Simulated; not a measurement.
# TiAs: the effect of functional

Crystal: TiAs.

```
As Ti
1.0
     3.70456    0.00000    0.00000
    -1.85228    3.20824    0.00000
     0.00000    0.00000    6.06356
As Ti
2 2
Direct
  0.33333 0.66667 0.25000
  0.66667 0.33333 0.75000
  0.00000 0.00000 0.00000
  0.00000 0.00000 0.50000
```

The cell is a database's computed one.

The cell isn't the ideal one: volume scaled by 1.02.

Alike in all runs:

```yaml
Program: an electronic-structure code
Task: single point
Potentials_or_basis: all-electron LAPW, scalar-relativistic
Cutoff: 240 eV (chosen from the basis error)
Basis_error_allowed: 0.002 eV/atom
k_mesh: 8 × 8 × 5
Occupations: fermi-dirac, width 0.05 eV
Spin: no spin polarisation
```

| functional | pressure (GPa) |
| --- | --- |
| LDA | -8.8 |
| PBEsol | -5.7 |
| r2SCAN | ? |

**Question.** What does the run with functional r2SCAN give?

**Answer.** Pressure -2.6 GPa.

Cost: 3 timed runs behind this (inputs of 4 atoms) needed 9.7 to 15 s of wall time each, on 2 threads of Arm Neoverse V1 or Arm Neoverse V2. The hosts were shared, and the program was a development build.
